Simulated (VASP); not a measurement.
# GaN (Fm-3m) in VASP: notebook

The runs below take GaN through single point, with PBEsol.

Everything below comes from runs of VASP 6.6.1. Logs are shortened: lines on timing, memory, paths and dates and some standing lists are left out, and cuts for length are marked.

## Step 1: The undisturbed crystal

It takes space group Fm-3m (No. 225, cubic). Conventional cell: a = 4.270 Å, b = 4.270 Å, c = 4.270 Å, α = 90.00°, β = 90.00°, γ = 90.00°. Ga (site symmetry m-3m) is surrounded by 6 N at 2.14 Å. N (site symmetry m-3m) has 6 Ga at 2.14 Å as nearest neighbours.

Measurements of this composition are mostly on another form, of space group No. 186.

## Step 2: Single point, PBEsol (N replaced by P, lengths x 1.112, strained and moved within the space group)

INCAR

```
PREC     = Accurate       # precision mode
ENCUT    = 520            # plane-wave cutoff, eV
EDIFF    = 1E-7           # SCF threshold, eV
ISMEAR   = 0              # smearing method
SIGMA    = 0.1            # smearing width, eV
LREAL    = F              # projectors in reciprocal space
LASPH    = T              # aspherical terms in the spheres
NELM     = 60             # most SCF steps
ALGO     = Normal         # electronic algorithm
ISIF     = 2              # what is computed and relaxed
LWAVE    = F              # write WAVECAR
LCHARG   = T              # write CHGCAR
GGA      = PS             # functional
LELF     = T              # ELF
LVHAR    = T            
NBANDS   = 16             # bands
```

KPOINTS

```
regular mesh
0
Gamma
  16 16 16
```

POSCAR

```
GaP
1.0
    0.0000000000      2.2819902105      2.2819902105
    2.2819902105      0.0000000000      2.2819902105
    2.2819902105      2.2819902105      0.0000000000
Ga P
1 1
Direct
    0.0000000000      0.0000000000      0.0000000000
    0.5000000000      0.5000000000      0.5000000000
```

Potentials or basis: VASP PAW PBE potentials, release 64 (Ga_d, P).

Command:

```console
cat potpaw_PBE.64/Ga_d/POTCAR potpaw_PBE.64/P/POTCAR > POTCAR
mpirun -np 1 vasp_std > vasp.out
```

OUTCAR:

```text
PREC = Accurate
   ENCUT = 520
   EDIFF = 1E-7
   ISMEAR = 0
   LREAL = F
   LASPH = T
   NELM = 60
   ISIF = 2
   GGA = PS

 ion  position               nearest neighbor table
   1  0.000  0.000  0.000-   2 2.28   2 2.28   2 2.28   2 2.28   2 2.28   2 2.28
   2  0.500  0.500  0.500-   1 2.28   1 2.28   1 2.28   1 2.28   1 2.28   1 2.28

  LATTYP: Found a face centered cubic cell.
 ALAT       =     4.5639804210

  Lattice vectors:

 A1 = (   0.0000000000,   2.2819902105,   2.2819902105)
 A2 = (   2.2819902105,   0.0000000000,   2.2819902105)
 A3 = (   2.2819902105,   2.2819902105,   0.0000000000)

Analysis of symmetry for initial positions (statically):
=====================================================================
 Subroutine PRICEL returns:
 Original cell was already a primitive cell.

 Routine SETGRP: Setting up the symmetry group for a
 face centered cubic supercell.

 Subroutine GETGRP returns: Found 48 space group operations
 (whereof 48 operations were pure point group operations)
 out of a pool of 48 trial point group operations.

The static configuration has the point symmetry O_h .

Analysis of symmetry for dynamics (positions and initial velocities):
=====================================================================
 Subroutine PRICEL returns:
 Original cell was already a primitive cell.

 Routine SETGRP: Setting up the symmetry group for a
 face centered cubic supercell.

 Subroutine GETGRP returns: Found 48 space group operations
 (whereof 48 operations were pure point group operations)
 out of a pool of 48 trial point group operations.

The dynamic configuration has the point symmetry O_h .

 Subroutine INISYM returns: Found 48 space group operations
 (whereof 48 operations are pure point group operations),
 and found     1 'primitive' translations

----------------------------------------------------------------------------------------

                                     Primitive cell

  volume of cell :      23.7668

  direct lattice vectors                    reciprocal lattice vectors
     0.000000000  2.281990211  2.281990211    -0.219106987  0.219106987  0.219106987
     2.281990211  0.000000000  2.281990211     0.219106987 -0.219106987  0.219106987
     2.281990211  2.281990211  0.000000000     0.219106987  0.219106987 -0.219106987

  length of vectors
     3.227221505  3.227221505  3.227221505     0.379504434  0.379504434  0.379504434

  position of ions in fractional coordinates (direct lattice)
     0.000000000  0.000000000  0.000000000
     0.500000000  0.500000000  0.500000000

  ion indices of the primitive-cell ions
   primitive index   ion index
                 1           1
                 2           2

----------------------------------------------------------------------------------------

 KPOINTS: regular mesh

Automatic generation of k-mesh.
 Grid dimensions read from file:
 generate k-points for:   16   16   16

 Generating k-lattice:

  Cartesian coordinates                     Fractional coordinates (reciprocal lattice)
    -0.013694187  0.013694187  0.013694187     0.062500000  0.000000000  0.000000000
     0.013694187 -0.013694187  0.013694187     0.000000000  0.062500000  0.000000000
     0.013694187  0.013694187 -0.013694187     0.000000000  0.000000000  0.062500000

  Length of vectors
     0.023719027  0.023719027  0.023719027

  Shift w.r.t. Gamma in fractional coordinates (k-lattice)
     0.000000000  0.000000000  0.000000000

 Subroutine IBZKPT returns following result:
 ===========================================

 Found    145 irreducible k-points:

 Following reciprocal coordinates:
            Coordinates               Weight
  0.000000  0.000000  0.000000      1.000000
  0.062500  0.000000  0.000000      8.000000
  0.125000  0.000000  0.000000      8.000000
  0.187500  0.000000  0.000000      8.000000
  0.250000  0.000000  0.000000      8.000000
  0.312500  0.000000  0.000000      8.000000
[... 16 lines left out ...]
 -0.125000  0.062500  0.000000     24.000000
 -0.062500  0.062500  0.000000     12.000000
 [... further k-points ...]
   k-points           NKPTS =    145   k-points in BZ     NKDIM =    145   number of bands    NBANDS=     16
   number of dos      NEDOS =    301   number of ions     NIONS =      2
   total plane-waves  NPLWV =  13824
   dimension x,y,z NGX =    24 NGY =   24 NGZ =   24
   dimension x,y,z NGXF=    48 NGYF=   48 NGZF=   48
   ions per type =               1   1
   NGX,Y,Z   is equivalent  to a cutoff of  12.36, 12.36, 12.36 a.u.
   NGXF,Y,Z  is equivalent  to a cutoff of  24.73, 24.73, 24.73 a.u.
 SYSTEM =  unknown system
   PREC   = accura    normal or accurate (medium, high low for compatibility)
   ISTART =      0    job   : 0-new  1-cont  2-samecut
   ICHARG =      2    charge: 1-file 2-atom 10-const
   ISPIN  =      1    spin polarized calculation?
   LNONCOLLINEAR =      F non collinear calculations
   LSORBIT =      F    spin-orbit coupling
   LASPH  =      T    aspherical Exc in radial PAW
   ENCUT  =  520.0 eV  38.22 Ry    6.18 a.u.   6.00  6.00  6.00*2*pi/ulx,y,z
   NELM   =     60;   NELMIN=  2; NELMDL= -5     # of ELM steps
   EDIFF  = 0.1E-06   stopping-criterion for ELM
   LREAL  =      F    real-space projection
   EDIFFG = 0.1E-05   stopping-criterion for IOM
   NSW    =      0    number of steps for IOM
   IBRION =     -1    ionic relax: 0-MD 1-quasi-New 2-CG
   NFREE  =      0    steps in history (QN), initial steepest desc. (CG)
   ISIF   =      2    stress and relaxation
   ISYM   =      2    0-nonsym 1-usesym 2-fastsym
   POTIM  = 0.5000    time-step for ionic-motion
   TEBEG  =    0.0;   TEEND  =   0.0 temperature during run
   PSTRESS=    0.0 pullay stress
   NELECT =      18.0000    total number of electrons
   NUPDOWN=      -1.0000    fix difference up-down
   EMIN   =  10.00;   EMAX   =-10.00  energy-range for DOS
   EFERMI =   0.00;   METHOD = LEGACY
   ISMEAR =     0;   SIGMA  =   0.10  broadening in eV -4-tet -1-fermi 0-gaus
   EFERMI_NEDOS =   21; number of points for ismear=-14 and -15
   IALGO  =     38    algorithm
   IMIX   =      4    mixing-type and parameters
     AMIX     =   0.40;   BMIX     =  1.00
     AMIX_MAG =   1.60;   BMIX_MAG =  1.00
  volume/ion in A,a.u.               =      11.88        80.19
  Fermi-wavevector in a.u.,A,eV,Ry     =   1.492251  2.819946 30.297632  2.226813
  Thomas-Fermi vector in A             =   2.604803
   LORBIT       =      0    0 simple, 1 ext, 2 COOP (PROOUT), +10 PAW based schemes
   GGA     = PS    functional components
   LHFCALC =     F    Hartree Fock is set to
   AEXX    =    0.0000 exact exchange contribution
   IVDW    =     0    specifies the selected vdW correction
   LEPSILON=     F    determine dielectric tensor
   LRPA    =     F    only Hartree local field effects (RPA)
 non-spin polarized calculation
 Gauss-broadening in eV      SIGMA  =   0.10
  energy-cutoff  :      520.00
  volume of cell :       23.77
 maximum number of plane-waves:       653
   NGX = 13   NGY = 13   NGZ = 13

 number of electron      17.9999984 magnetization

 Free energy of the ion-electron system (eV)
  ---------------------------------------------------
  ext. energy  EPLUGINS =         0.00000000
  ---------------------------------------------------
  free energy    TOTEN  =        -7.79591695 eV

  energy without entropy =       -7.79164722  energy(sigma->0) =       -7.79378209

 E-fermi :  11.4284     XC(G=0): -12.9413

 val. band max:       11.4104521274   @ k =   0.1875   0.1250   0.0625
 cond. band min:      11.4312639124   @ k =   0.3750   0.0000   0.0000
 fundamental gap:      0.0208117850
 Fermi energy:        11.4284027864

 k-point     1 :       0.0000    0.0000    0.0000
  band No.  band energies     occupation
      1      -5.6067      2.00000
      2      -4.0904      2.00000
      3      -4.0904      2.00000
      4      -4.0384      2.00000
      5      -4.0384      2.00000
      6      -4.0384      2.00000
[... 8 lines left out ...]
     15      22.2068      0.00000
     16      22.2068      0.00000

 k-point     2 :       0.0625    0.0000    0.0000
  band No.  band energies     occupation
      1      -5.5261      2.00000
      2      -4.0938      2.00000
      3      -4.0938      2.00000
      4      -4.0400      2.00000
      5      -4.0339      2.00000
      6      -4.0339      2.00000
[... 8 lines left out ...]
     15      20.7281      0.00000
     16      22.1709      0.00000

 k-point     3 :       0.1250    0.0000    0.0000
  band No.  band energies     occupation
      1      -5.2866      2.00000
      2      -4.1056      2.00000
      3      -4.1056      2.00000
      4      -4.0428      2.00000
      5      -4.0192      2.00000
      6      -4.0192      2.00000
[... 8 lines left out ...]
     15      19.6464      0.00000
     16      21.7924      0.00000

 k-point     4 :       0.1875    0.0000    0.0000
  band No.  band energies     occupation
      1      -4.8983      2.00000
      2      -4.1256      2.00000
      3      -4.1256      2.00000
      4      -4.0375      2.00000
      5      -3.9945      2.00000
      6      -3.9945      2.00000
[... 8 lines left out ...]
     15      20.1401      0.00000
     16      21.5761      0.00000
[... 324 lines left out ...]
 k-point    22 :      -0.1875    0.0625    0.0000
  band No.  band energies     occupation
      1      -4.6898      2.00000
      2      -4.1440      2.00000
      3      -4.1224      2.00000
      4      -4.0399      2.00000
      5      -3.9911      2.00000
      6      -3.9472      2.00000
[... 8 lines left out ...]
     15      21.6465      0.00000
     16      22.5323      0.00000

 k-point    23 :      -0.1250    0.0625    0.0000
  band No.  band energies     occupation
      1      -5.1064      2.00000
      2      -4.1222      2.00000
      3      -4.1043      2.00000
      4      -4.0479      2.00000
      5      -4.0145      2.00000
      6      -3.9948      2.00000
[... 8 lines left out ...]
     15      21.1166      0.00000
     16      22.3708      0.00000

 k-point    24 :      -0.0625    0.0625    0.0000
  band No.  band energies     occupation
      1      -5.3933      2.00000
      2      -4.1053      2.00000
      3      -4.0939      2.00000
      4      -4.0439      2.00000
      5      -4.0288      2.00000
      6      -4.0215      2.00000
[... 8 lines left out ...]
     15      20.6622      0.00000
     16      22.5770      0.00000

 [... further k-points ...]
[... 5 lines left out ...]
  --------------------------------------------------------------------------------------
  -------------------------------------------------------------------------------------
  Total        9.9752696      9.9752696      9.9752696     -0.0000000     -0.0000000     -0.0000000
  in kB      672.4560402    672.4560402    672.4560402     -0.0000000     -0.0000000     -0.0000000
  external PRESSURE =     672.4560402 kB  Pullay stress =       0.0000000 kB

 VOLUME and BASIS-vectors are now :
 -----------------------------------------------------------------------------
  energy-cutoff  :      520.00
  volume of cell :       23.77
      direct lattice vectors                 reciprocal lattice vectors
     0.000000000  2.281990211  2.281990211    -0.219106987  0.219106987  0.219106987
     2.281990211  0.000000000  2.281990211     0.219106987 -0.219106987  0.219106987
     2.281990211  2.281990211  0.000000000     0.219106987  0.219106987 -0.219106987

 POSITION                                       TOTAL-FORCE (eV/Angst)
 -----------------------------------------------------------------------------------
      0.00000      0.00000      0.00000         0.000000      0.000000     -0.000000
      2.28199      2.28199      2.28199         0.000000      0.000000      0.000000
 -----------------------------------------------------------------------------------
    total drift:                                0.000000     -0.000000     -0.000000

  FREE ENERGIE OF THE ION-ELECTRON SYSTEM (eV)
  ---------------------------------------------------
  free  energy   TOTEN  =        -7.7959169541 eV

  energy  without entropy=       -7.7916472188  energy(sigma->0) =       -7.79378209
```

It took 15 s on 1 thread of Intel Xeon 6975P-C (Granite Rapids), shared host; peak memory 0.17 GiB.

Results:

```
Free energy            : -7.7959 eV
Pressure               : 67.2 GPa
Band gap on the k mesh : none (metal or under the smearing width)
```

Levels at points of the mesh, in eV from the Fermi level:
| k point | band 6 | band 7 | band 8 | band 9 | band 10 | band 11 | band 12 | band 13 |
| --- | --- | --- | --- | --- | --- | --- | --- | --- |
| (0.00, 0.00, 0.00) | -15.47 | -0.11 | -0.11 | -0.11 | 6.07 | 6.69 | 6.69 | 6.69 |
| (0.50, 0.00, 0.00) | -12.75 | -10.50 | 0.22 | 0.22 | 2.48 | 2.48 | 3.57 | 7.77 |
| (0.50, 0.50, 0.00) | -10.30 | -8.96 | -4.25 | -4.25 | -2.71 | 1.88 | 14.46 | 14.89 |

Caveat: the cell as given lies far from equilibrium; so large a pressure means that the cell lies far from this level's equilibrium, or that cutoff or potentials fall short; the potentials were made for another functional, which shifts forces and pressure.

(Continued in part 2 of 2.)
